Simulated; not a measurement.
Does HfSiO4 in I4_1/amd form from HfO2 and SiO2?

Plane-wave DFT with scalar-relativistic PAW potentials, cutoff 500 eV, Γ-centred meshes chosen by cell and gap, Gaussian smearing with energies taken to zero width. Every cell was relaxed (cell and atoms) in a run of its own, within the symmetry of its start. Functional: r2SCAN.

The ternary relaxed to I4_1/amd, 12 atoms in the computed cell, a = 6.582 Å, c = 5.971 Å; sites (symmetry × multiplicity) Hf -4m2 × 4, Si -4m2 × 4, O .m. × 16.

Total energies hold large constants for each element; a whole number of eV per atom of each element is taken off below, which cancels in a balanced reaction.

| compound | lowest structure computed | structures tried | V (Å³/atom) | gap on mesh (eV) | E (eV per formula unit, common shift removed) |
| --- | --- | --- | --- | --- | --- |
| HfSiO4 | I4_1/amd | 1 | 10.78 | 6.01 | -20.7675 |
| HfO2 | P2_1/c | 12 | 11.54 | 4.59 | -11.4342 |
| SiO2 | P3_121 | 38 | 12.62 | 6.60 | -9.0967 |

Balance the reaction and work out its energy at 0 K.

The balance is HfO2 + SiO2 → HfSiO4. ΔE = -0.237 eV per formula unit, -39 meV/atom, and the volume changes by -10.8 %. The ternary lies below these binaries, so it can form from them; whether it is stable also hangs on other ternaries and on other oxidation states, which this balance leaves out. Against the elements it is bound by 3.45 eV/atom, 88 times the size of this reaction energy: most of the binding is already in the binaries, and stability is decided by the small rest. A lower form of a binary that wasn't tried would raise the value, and a lower form of the ternary would lower it.

Spin-orbit coupling is left out, which matters for the bands of heavy elements.

Cost: 5 timed runs behind this (inputs of 2 to 12 atoms) took 3 s to 6.3 min of wall time each (median 45 s), on 1 to 2 threads of various AMD EPYC, Arm Neoverse and Intel Xeon processors (where recorded). Launch command of the longest: `dft run input.yaml --threads 2 --pin off --max-ram 5120MiB --backend cpu --events-out ev --progress --plain --runs-dir out`. Some hosts were shared, so the times are rough. The program was a development build.
